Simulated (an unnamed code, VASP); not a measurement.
**ThSeO: VASP beside the unnamed code**

One calculation is typed for both programs; each brings its own data sets. How far apart do they land? The cell is taken from a series of runs on this material, whose earlier steps may have relaxed, scaled, displaced or heated it; both programs get it as it stands.

Calculated with the unnamed code; plane waves, with VASP 6.6.1 beside it; LDA.

## Step 1: The structure

Symmetry: P4/nmm, No. 129, tetragonal system. Conventional cell: a = 4.038 Å, b = 4.038 Å, c = 7.030 Å, α = 90.00°, β = 90.00°, γ = 90.00°. Nearest to Th lie 4 O at 2.40 Å and 6 Se at 3.11 to 3.84 Å and 4 Th at 3.87 Å. Se has 6 Th at 3.11 to 3.84 Å nearest. O has 4 Th at 2.40 Å nearest. Farther neighbours and most contacts between anions are not listed.

## Step 2: unnamed code: zone-centre phonons, LDA

The unnamed code runs on its default PAW (the set named soft_2) files.

Second derivatives magnify differences that forces hide, and they need a tight electronic threshold.

The input, input.yaml:

```yaml
crystal:
  lattice:
    - [4.038, 0.0, 0.0]
    - [0.0, 4.038, 0.0]
    - [0.0, 0.0, 7.03]
  atoms:
    - { symbol: Th, position: [0.0, 0.5, 0.1853393602] }
    - { symbol: Th, position: [0.5, 0.0, 0.8146606398] }
    - { symbol: Se, position: [0.0, 0.5, 0.6384934243] }
    - { symbol: Se, position: [0.5, 0.0, 0.3615065757] }
    - { symbol: O, position: [0.0, 0.0, 0.0] }
    - { symbol: O, position: [0.5, 0.5, 0.0] }
total_charge: 0.06
kpoints:
  mp_grid: { grid: [8, 8, 6] }
hamiltonian:
  xc: lda
scf:
  occupations: { method: fermi_dirac, width: 0.026 }
  n_extra_bands: 12
output:
  eigenvalues: true
phonons:
  method: dfpt
```

Command:

```sh
$ dft run input.yaml --threads 4 --pin off --max-ram 9216MiB --backend cpu --events-out ev --progress --plain --runs-dir out
```

Numbers of over 12 decimals in the logs are rounded to 6 here.

What it wrote:

```text
scf.n_extra_bands = 12 over 34 filled bands (N_el = 67.9): the run solves 46 bands
zone centre: on kpoints.mp_grid the ground state, and the responses unless they are solved on pairs of k-points, stand on 100 of the mesh's 384 k-points, reduced under 4 symmetry operations, with k and −k counted as one. Each operation leaves every solved displacement unchanged or reverses it
Engine: dft, x86_64-unknown-linux-gnu
Pseudopotentials: kind: paw
Pseudopotential: Th, paw, valence charge 12, recommended cutoff 420 eV (normal), Th.paw
Pseudopotential: Se, paw, valence charge 16, recommended cutoff 420 eV (normal), Se.paw
Pseudopotential: O, paw, valence charge 6, recommended cutoff 420 eV (normal), O.paw
Functional definition: SPW92
  exchange = slater_x
  correlation = pw_c
Crystal: 6 atoms, lattice volume = 114.627 Å³
Basis set: ecut = 420 eV, 2255 PW (Γ), exchange–correlation on 60×60×96 points (8 copies of the dense FFT grid, shifted against one another)
Bands: 46, of which v1, the nominal top of the filled ones, is band 34 counted from 1 (33 counted from 0)
Symmetry: 16 space group operations
k-points: 100 of 384 (irreducible under 4 space group operations, time reversal used)
Non-local potential: Th, projectors of the file, l = 0: 3, l = 1: 2, l = 2: 2, l = 3: 3
Non-local potential: Se, projectors of the file, l = 0: 2, l = 1: 2, l = 2: 3, l = 3: 1
Non-local potential: O, projectors of the file, l = 0: 2, l = 1: 2, l = 2: 1
PAW form: soft (Blöchl's): semilocal exchange-correlation on the pseudo side does not see the compensation charge
PAW frozen core: Th, regenerated for the run's functional, and the local potential with it (the file was generated under x = pbe(κ = 0.804, μ = 0.219515), c = pbe(β = 0.066725))
PAW frozen core: Se, regenerated for the run's functional, and the local potential with it (the file was generated under x = pbe(κ = 0.804, μ = 0.219515), c = pbe(β = 0.066725))
PAW frozen core: O, regenerated for the run's functional, and the local potential with it (the file was generated under x = pbe(κ = 0.804, μ = 0.219515), c = pbe(β = 0.066725))
PAW one-centre angular grid: Th, 590 points (default); XC on 64 Gauss nodes
PAW one-centre angular grid: Se, 590 points (default); XC on 64 Gauss nodes
PAW one-centre angular grid: O, 110 points (default); XC on 64 Gauss nodes
Initial density: superposition of atomic densities (neutral atoms scaled as one to the charged cell's electrons: chi_scale 0, normalization atom), corrected by the library's trained network
Initial wavefunctions: pseudopotential atomic-orbital guess
Functional: x = slater, c = lda
SCF iter   1: F=—  HF=-37635.539016 eV  |F-HF|=—  |Δ(HF+E_count)|=         —  Δρ=1.03e-2  dr2=9.76e-2  ethr=1.77e-3  ⟨swp⟩=5.7  Hψ=17338  notcnv=0  defer=4
preconditioner: auto → Kerker (q_TF=auto, 2.501 Å⁻¹)  [metal: Δε(μ)=0.032 eV  Ē_g=11.969 eV  σ=0.026 eV  W_gap=0.30  n_scr=36 (ndim 8)  ℏωp=23.0 eV  f_vac=0.000  D(μ)=0.76/eV (n_scr^D=2)]
SCF iter   2: F=—  HF=-37635.521012 eV  |F-HF|=—  |Δ(HF+E_count)|=   1.80e-2  Δρ=3.96e-3  dr2=8.50e-3  ethr=1.44e-4  ⟨swp⟩=2.5  Hψ=7950  notcnv=0  defer=438
SCF iter   3: F=—  HF=-37635.520302 eV  |F-HF|=—  |Δ(HF+E_count)|=   7.10e-4  Δρ=2.11e-3  dr2=3.20e-3  ethr=1.25e-5  ⟨swp⟩=2.0  Hψ=4740  notcnv=0  defer=438
SCF iter   4: F=—  HF=-37635.519920 eV  |F-HF|=—  |Δ(HF+E_count)|=   3.83e-4  Δρ=2.41e-4  dr2=2.71e-4  ethr=4.70e-6  ⟨swp⟩=2.7  Hψ=6948  notcnv=0  defer=438
SCF iter   5: F=—  HF=-37635.519879 eV  |F-HF|=—  |Δ(HF+E_count)|=   4.06e-5  Δρ=1.19e-4  dr2=7.10e-5  ethr=3.99e-7  ⟨swp⟩=2.0  Hψ=7557  notcnv=0  defer=438
SCF iter   6: F=—  HF=-37635.519854 eV  |F-HF|=—  |Δ(HF+E_count)|=   2.55e-5  Δρ=6.08e-5  dr2=1.86e-5  ethr=1.05e-7  ⟨swp⟩=2.0  Hψ=7558  notcnv=0  defer=438
SCF iter   7: F=—  HF=-37635.519849 eV  |F-HF|=—  |Δ(HF+E_count)|=   4.83e-6  Δρ=1.87e-5  dr2=5.96e-7  ethr=2.74e-8  ⟨swp⟩=2.0  Hψ=5865  notcnv=0  defer=438
SCF iter   8: F=—  HF=-37635.519849 eV  |F-HF|=—  |Δ(HF+E_count)|=   1.58e-7  Δρ=6.52e-6  dr2=7.57e-8  ethr=8.77e-10  ⟨swp⟩=2.0  Hψ=7635  notcnv=0  defer=438
SCF iter   9: F=—  HF=-37635.519849 eV  |F-HF|=—  |Δ(HF+E_count)|=   6.48e-9  Δρ=1.48e-6  dr2=3.10e-9  ethr=1.11e-10  ⟨swp⟩=2.0  Hψ=5550  notcnv=0  defer=438
SCF iter  10: F=—  HF=-37635.519849 eV  |F-HF|=—  |Δ(HF+E_count)|=  2.47e-10  Δρ=2.76e-7  dr2=1.28e-10  ethr=4.56e-12  ⟨swp⟩=2.0  Hψ=5671  notcnv=0  defer=438
SCF iter  11: F=-37635.519849 eV  HF=-37635.519849 eV  |F-HF|=7.28e-12  |Δ(HF+E_count)|=    0.00e0  Δρ=6.21e-8  dr2=4.46e-12  ethr=1.00e-12  ⟨swp⟩=10.2  Hψ=24348  notcnv=0
SCF 1 converged in 11 iterations: F = -37635.519849 eV  dr2 = 4.46e-12
  greatest PAW one-centre occupation: 1.000 electrons in one spin orbital (limit 2), on the Se atom at site 3 (counted from 0), in its partial waves of l = 2
DFPT response loops at Γ: preconditioner auto → Kerker (q_TF=auto, 2.501 Å⁻¹) (partly filled bands, converged f_vac=0.000); β = 1.00, the filter's whole step (`scf.mixing.beta` (0.50) is not read by the response loops under this deck's `scf.mixing.preconditioner`; to damp them name `kerker` or `kerker_dos`, under which they read `scf.mixing.beta`, and type it under 1.00, their step now; both keys bind the ground state too); Broyden in place of MSR1
SCF converged after 11 iterations
Free energy (F): -37635.519849 eV
Harris-Foulkes:  -37635.519849 eV  (|F-HF|=7.28e-12)
Internal energy: -37635.518133 eV  (E = F + TS)
E sigma→0 (E₀):  -37635.518991 eV
Entropy (-TS):   -0.001716 eV (-0.286 meV/atom)
Fermi energy:    12.754322 eV
--- Per-component energies (eV) ---
  E_band       = -610.360055
  E_kinetic    = 1043.513364
  E_local      = -5745.396044  (includes V_loc(G=0)·N_el)
  E_nonlocal   = -758.003814
  E_hartree    = 2669.469923
  E_xc         = -1129.256513
  E_vxc        = -746.838059  (∫ρ·V_xc dr)
  E_paw        = -27327.038664  (= ΣΔE_a)
  E_vpaw       = 257.420944  (= ΣTr[D̂ρ^β])
  E_aug_tail   = 0.003704  (compensation charges beyond the density's cutoff)
  E_ewald      = -6393.920415
  E_core_change = 5.110326  (= ΣΔE_core)
  E_smearing   = -0.001716  (= −TS)
  E_closure    = 0.000000  (closes the sum)
  E_deformation_potential = 1.245170  (in the stress; not in F)
  Σ components = -37635.519849   (vs F -37635.519849, Δ=0.00e0)
--- Band table (eV; the first three rows and the last of 100) ---
  k-point 0: bands = [... 30 lower, 11.0393, 12.7627, 13.0095, 13.0095, 13.7546, 14.8902, 15.2716, 15.6241, ... 8 higher]
  k-point 1: bands = [... 30 lower, 11.1274, 12.4899, 12.9062, 12.9062, 13.8313, 14.8186, 15.2736, 15.6660, ... 8 higher]
  k-point 2: bands = [... 30 lower, 11.3297, 11.9105, 12.6728, 12.6728, 14.0403, 14.6186, 15.2778, 15.7465, ... 8 higher]
  k-point 99: bands = [... 30 lower, 11.4641, 11.4641, 11.6778, 11.6778, 15.4337, 15.4337, 15.6185, 15.6185, ... 8 higher]
--- Phonons (Γ-DFPT): 6 representative perturbations + reference, on 100 of 384 k-points (Σ response iterations 20) ---
  k mesh reduced under 4 symmetry operations, with k and −k counted as one. Each operation leaves every solved displacement unchanged or reverses it
  ASR residual: 3.932e-5 → 0.000e0 eV/Å²; symmetrization residual: 2.231e-6 eV/Å²
  ASR residual per site (eV/Å²): 3.93e-5 3.93e-5 3.04e-5 3.04e-5 1.17e-5 1.17e-5
  Γ frequencies (cm⁻¹): 0.00 0.00 0.00 88.06 88.06 117.64 117.64 131.50 135.45 137.59 137.59 164.70 275.72 275.72 333.80 404.39 404.39 428.93
  non-analytic LO–TO correction: not included (Born effective charges unavailable; polar crystals: no LO–TO splitting at Γ)
```

Wall time 83 s (4 threads of Intel Xeon Platinum 8223CL at 3.00GHz (Skylake/Cascade Lake), shared host); peak memory 2.1 GiB.

Reading the cycles: dr2 is the Hartree energy of the density residual (eV), the measure of convergence; HF is the Harris–Foulkes estimate of the energy, which meets the free energy F at convergence.

(Part 1 of 3 ends here.)

[Lines on the potential files, build, host, timing and source positions are cut from VASP's logs without a mark.]

[Logs are printed without paths, hosts, clocks, repeated set-up lines and the standing remarks that a program may print on its own settings, such as how far it seeks lower states.]

[Hosts, paths, dates, database ids (printed as entryN), source tags and the programs' standing remarks are cut or masked in the printed files.]

[VASP runs that did not converge can be left out without a line of their own.]
